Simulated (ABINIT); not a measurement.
GaP, 4 atoms in the cell. It takes space group P6_3mc (No. 186, hexagonal). The conventional cell has a = 3.886 Å, b = 3.886 Å, c = 6.400 Å, α = 90.00°, β = 90.00°, γ = 120.00°. Around Ga (site symmetry 3m) lie 4 P at 2.38 to 2.39 Å. P (site symmetry 3m) is surrounded by 4 Ga at 2.38 to 2.39 Å. Measurements of this composition are mostly on another form, of space group No. 216. The cell isn't the ideal one: cell relaxed.

| Property | Result |
| --- | --- |
| Program | ABINIT 10.8.3 (patched build) |
| Task | single point |
| Functional | PBE |
| Potentials or basis | SPMS NC PBE v1.0 |
| Cutoff | 952 eV |
| k mesh | 6 × 6 × 3 |
| Occupations | fermi-dirac, width 0.05 eV |
| Spin | no spin polarisation |

Potentials or basis: SPMS NC PBE v1.0.

Run with:

```bash
$ abinit run.abi > log 2>&1
```

Hardware: 1 thread of Intel(R) Xeon(R) Platinum 8259CL CPU @ 2.50GHz (Skylake/Cascade Lake), on a shared host.

Q: How long does it take, and how much memory?

A: It took 2.6 min on 1 thread of Intel(R) Xeon(R) Platinum 8259CL CPU @ 2.50GHz (Skylake/Cascade Lake) (shared host), peak memory 0.11 GiB. Counts: scf iterations 13, mpi ranks 1, k points 14, bands 22, plane waves 5604.
